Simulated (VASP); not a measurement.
# CsI: band structure

CsI, Pm-3m (no. 221), 2 atoms in the cell. R2SCAN; PAW potentials Cs_sv, I (PBE set).

What the run is for: bands; k points a path segment: 32; Route: KPOINTS_OPT.

## Input

INCAR:
```
  ALGO = Normal
  EDIFF = 1E-7
  EFERMI = MIDGAP
  ENCUT = 500
  GGA_COMPAT = False
  ISMEAR = 0
  LASPH = True
  LCHARG = False
  LMIXTAU = True
  LREAL = False
  LWAVE = False
  METAGGA = R2SCAN
  NBANDS = 30
  NELM = 120
  PREC = Accurate
  SIGMA = 0.03
```

KPOINTS:
```
Automatic mesh
0
Gamma
  6 6 6
  0 0 0
```

KPOINTS_OPT:
```
path GXMGRX,MR
32
line-mode
reciprocal
 0.0000000000  0.0000000000  0.0000000000  G
 0.0000000000  0.5000000000  0.0000000000  X

 0.0000000000  0.5000000000  0.0000000000  X
 0.5000000000  0.5000000000  0.0000000000  M

 0.5000000000  0.5000000000  0.0000000000  M
 0.0000000000  0.0000000000  0.0000000000  G

 0.0000000000  0.0000000000  0.0000000000  G
 0.5000000000  0.5000000000  0.5000000000  R

 0.5000000000  0.5000000000  0.5000000000  R
 0.0000000000  0.5000000000  0.0000000000  X

 0.5000000000  0.5000000000  0.0000000000  M
 0.5000000000  0.5000000000  0.5000000000  R
```

POSCAR:
```
CsI
1.0
    4.5667000000      0.0000000000      0.0000000000
    0.0000000000      4.5667000000      0.0000000000
    0.0000000000      0.0000000000      4.5667000000
Cs I
1 1
Direct
    0.0000000000      0.0000000000      0.0000000000
    0.5000000000      0.5000000000      0.5000000000
```

Commands:
```
cat potpaw_PBE.64/Cs_sv/POTCAR potpaw_PBE.64/I/POTCAR > POTCAR
mpirun -np 1 vasp_std > vasp.out
```

## Result

- Smallest gap over path and mesh (eV): 4.599
- Fermi level (eV): 2.811

Limits: r2SCAN gaps are mostly well below measured ones; spin-orbit coupling is off, though it shifts bands of the heavy elements by a tenth of an eV or more.

VASP 6.6.1 took 456 s on 1 core (Intel Xeon 6975P-C (Granite Rapids)), a shared host.
